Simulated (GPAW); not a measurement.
Runs of GPAW 26.7.0 on MgF2. The structure is orthorhombic, space group Amm2 (No. 38). Conventional cell: a = 3.245 Å, b = 2.831 Å, c = 6.991 Å, α = 90.00°, β = 90.00°, γ = 90.00°. Mg (site symmetry mm2) has 7 F at 2.01 to 2.18 Å as nearest neighbours. F (site symmetry mm2) has 3 Mg at 2.01 to 2.05 Å as nearest neighbours. F (site symmetry mm2) has 4 Mg at 2.18 Å and 2 F at 2.45 Å as nearest neighbours. The cell comes from a database or a generator and needn't be the stable form of this composition.

```csv
level,potentials or basis,cell,smearing,gap on the mesh (eV),pressure (GPa),largest force (eV/Å)
PBEsol,"PAW data sets generated in the run's folder for this functional, pw",the cell as VASP's run set it,gaussian 0.02 eV,5.45,-5.0,0.03
PBEsol,"PAW data sets generated in the run's folder for this functional, pw",as given,gaussian 0.02 eV,5.45,-5.0,0.03
LDA,"the program's PAW data sets (release 1.2.1) made for this functional, pw",as given,gaussian 0.1 eV,5.30,(b),0.06
RPBE,"the program's PAW data sets (release 1.2.1) made for this functional, pw",as given,gaussian 0.02 eV,(c),(a),0.08
PBE,"GPAW PAW data sets (gpaw-data 1.2.1), pw",as given,gaussian 0.1 eV,5.61,-1.7,0.05
PBEsol,"PAW data sets generated in the run's folder for this functional, pw",as given,fermi-dirac 0.02 eV,5.45,-5.0,0.03
```

Alike in all rows: task single point; no spin polarisation; k mesh 8 × 10 × 10; cutoff (eV) 800.

Task: Fill in the values left out.

Result: (a) 2.8; (b) -10.5; (c) 5.89.

A k mesh can miss the band edges.

Wall-clock times with 3 atoms in the input: PBE single point, 1.9 min; LDA single point, 1.9 min; RPBE single point, 2 min; PBEsol single point (3 runs), 2 to 2.9 min each. They ran on one thread of Arm Neoverse N1 or Arm Neoverse V1. Each time covers all that its run computed. The hosts were shared with other jobs.
